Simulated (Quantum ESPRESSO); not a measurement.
Runs of Quantum ESPRESSO 7.5 on NaTiO2. It takes space group R-3m (No. 166, trigonal). Conventional cell: a = 3.013 Å, b = 3.013 Å, c = 16.197 Å, α = 90.00°, β = 90.00°, γ = 120.00°. Ti (site symmetry -3m) has 6 O at 2.07 Å as nearest neighbours. Na (site symmetry -3m) has 6 O at 2.35 Å as nearest neighbours. O (site symmetry 3m) is surrounded by 3 Ti at 2.07 Å and 3 Na at 2.35 Å. The cell comes from a database or a generator and needn't be the stable form of this composition.

```csv
task,level,potentials or basis,form of the LDA correlation,gap on the mesh (eV),pressure (GPa),V0 of scaled cells (Å³/atom),B0 (GPa),largest force (eV/Å)
equation of state,LDA,GBRV 1.5 LDA,PZ81,-,-,(a),188,-
band structure,LDA,GBRV 1.5 LDA,PZ81,none,(b),-,-,0.21
single point,PBEsol,GBRV 1.5 PBEsol,-,none,-3.3,-,-,0.05
band structure,PBEsol,GBRV 1.5 PBEsol,-,none,-3.3,-,-,0.05
equation of state,PBEsol,GBRV 1.5 PBEsol,-,-,-,10.41,171,-
```

Alike in all rows: no spin polarisation; cell as given; k mesh 10 × 10 × 10; cutoff (eV) 612; smearing fermi-dirac 0.05 eV.

Estimate the missing entries.

(a) 10.07; (b) -8.9.

Caveats: an odd number of electrons without spin polarisation forces a metal (some runs); a magnetic or distorted state may lie lower (some runs); semilocal functionals often make such compounds metallic where correlation or magnetic order opens a gap, which also shifts bond lengths (some runs); the cell was scaled at fixed shape and fractional positions, which overstates the stiffness of a crystal with free parameters, most of all of layers and chains (some runs).

A gap of «none» marks a metal or a gap under the smearing width.

Wall time of the runs with 4 atoms in the input: PBEsol single point, 75 s; LDA band structure, 94 s; PBEsol band structure, 96 s; PBEsol equation of state, 8.3 min; LDA equation of state, 8.3 min. They ran on 2 MPI ranks of Arm Neoverse V2. Launch command of the longest: `OMP_NUM_THREADS=1 mpirun -n 2 pw.x -nk 2 -in pw.in > pw.out`. The times give a sense of scale, and aren't a controlled comparison. The hosts were shared, so the times are rough.
